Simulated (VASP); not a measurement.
Runs of VASP 6.6.1 on Fe2O3 (Hematite). The structure is trigonal, space group R-3c (No. 167). Conventional cell: a = 5.038 Å, b = 5.038 Å, c = 13.772 Å, α = 90.00°, β = 90.00°, γ = 120.00°. Fe (site symmetry 3) has 6 O at 1.95 to 2.12 Å as nearest neighbours. O (site symmetry 2) has 4 Fe at 1.95 to 2.12 Å as nearest neighbours. 

```csv
task,level,smearing,gap on the mesh (eV),pressure (GPa),moment (μB),largest force (eV/Å)
single point,PBE,gaussian 0.014 eV,none,-4.6,13.68,0.90
band structure,revPBE,fermi-dirac 0.05 eV,-,-,14.39,-
single point,PBE,gaussian 0.011 eV,none,(b),13.70,0.90
band structure,BLYP,fermi-dirac 0.05 eV,-,-,8.60,-
single point,PBE,gaussian 0.012 eV,none,-4.6,(a),0.90
```

Alike in all rows: potentials or basis VASP PAW PBE potentials, release 64 (Fe, O); spin collinear, ferromagnetic start; cell as given; k mesh 7 × 7 × 7; cutoff (eV) 520.

Problem. Estimate the missing entries.

Solution. (a) 13.69; (b) -4.5.

Caveats: semilocal functionals often make such compounds metallic where correlation or magnetic order opens a gap, which also shifts bond lengths; only a ferromagnetic start was run, and an antiferromagnetic order may lie lower in energy; the PAW data sets were made with another functional, which shifts forces and pressure a little (some runs).

A k mesh can miss the band edges.

A gap of «none» marks a metal or a gap under the smearing width.

Not every run made on this cell is shown here.

Wall-clock times with 10 atoms in the input: PBE single point (3 runs), 5.6 to 14 min each; revPBE band structure, 18 min; BLYP band structure, 21 min. They ran on one MPI rank of AMD EPYC 7R13 (Zen 3) or Intel Xeon 6975P-C (Granite Rapids). Launch command: `mpirun -np 1 vasp_std > vasp.out`. The times give a sense of scale, and aren't a controlled comparison. The hosts were shared with other jobs, which can slow a run.
